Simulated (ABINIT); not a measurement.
A run of ABINIT 10.8.3 (patched build) is set up as follows.

The input run.abi:

```
# Pseudopotentials
pp_dirpath "./"
pseudos "Mo.upf, Se.upf"

# Structure
acell 6.7376330108 6.7376330108 6.7376330112 Angstrom
rprim
     0.2442995229     0.1410463954     0.9593871260
    -0.2442995229     0.1410463954     0.9593871260
     0.0000000000    -0.2820927909     0.9593871259
ntypat 2
znucl 42 34
natom 3
typat 1 2 2
xred
     0.6667000000     0.6667000000     0.6667000000
     0.2503666667     0.2503666667     0.2503666667
     0.4167000000     0.4167000000     0.4167000000

# Plane-wave basis
ecut 1170.089609 eV

# k points
kptopt 1
ngkpt 7 7 7
nshiftk 1
shiftk 0.0 0.0 0.0

# Exchange and correlation
ixc -106131

# Bands and occupations
nband 28
occopt 3
tsmear 0.00183747

# SCF cycle
nstep 100
tolvrs 1.0e-10

# Output
iomode 3
prtwf 0
prteig 0
prtebands 0
enunit 2
prtden 1
prtvha 1
prtvclmb 1
prtpot 1
prtelf 1
```

Potentials or basis: PseudoDojo NC SR PBE v0.4.1 standard.

Launch:

```sh
$ abinit run.abi > log 2>&1
```

Task: What does it give for the largest force?

Result: 1.485 eV/Å.

Task: Predict the band gap on the k mesh.

Result: 1.04 eV, indirect (least direct gap 1.80 eV).

Task: Estimate the pressure.

Result: 14.3 GPa.

Stress tensor (GPa, compression positive):
```
13.29  0.00  0.00
 0.00 13.29  0.00
 0.00  0.00 16.22
```

Caveat: the potentials were made for another functional, which shifts forces and pressure; an odd mesh through Γ misses points on the zone boundary, where band edges often lie.

Time and hardware: the BLYP single point behind this (3 atoms in its input) needed 14 min of wall time on one thread of Arm Neoverse V1. The host was shared with other jobs, which can slow a run.
